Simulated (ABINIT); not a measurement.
Runs of ABINIT 10.8.3 (patched build) on TiS. It takes space group P-6m2 (No. 187, hexagonal). Conventional cell: a = 3.267 Å, b = 3.267 Å, c = 3.217 Å, α = 90.00°, β = 90.00°, γ = 120.00°. Around Ti (site symmetry -6m2) lie 6 S at 2.48 Å. S (site symmetry -6m2) has 6 Ti at 2.48 Å as nearest neighbours. The cell comes from a database or a generator and needn't be the stable form of this composition.

| level | gap on the mesh (eV) | pressure (GPa) |
| --- | --- | --- |
| RPBE | none | 3.5 |
| revPBE | none | 2.7 |
| PW91 | none | 0.6 |
| AM05 | none | -5.8 |
| LDA | none | (c) |
| WC | none | (a) |
| BLYP | none | (b) |
| PBEsol | none | -5.2 |

Alike in all rows: task single point; potentials or basis JTH PAW PBE v2.0; no spin polarisation; cell as given; k mesh 9 × 9 × 8; cutoff (eV) 653; smearing fermi-dirac 0.05 eV.

Question: Fill in the values left out.

Answer: (a) -4.5; (b) 8.4; (c) -8.6.

Caveats: the PAW data sets were made with another functional, which shifts forces and pressure a little.

A gap of «none» marks a metal or a gap under the smearing width.

Runs at the PBE level aren't shown here.

Time and hardware: 8 timed runs behind this (inputs of 2 atoms) took 29 to 39 s of wall time each (median 36 s), on one thread of Arm Neoverse V1. For example: LDA single point, 29 s; WC single point, 35 s; PBEsol single point, 36 s; PW91 single point, 39 s. The times give a sense of scale, and aren't a controlled comparison. The hosts were shared with other jobs.
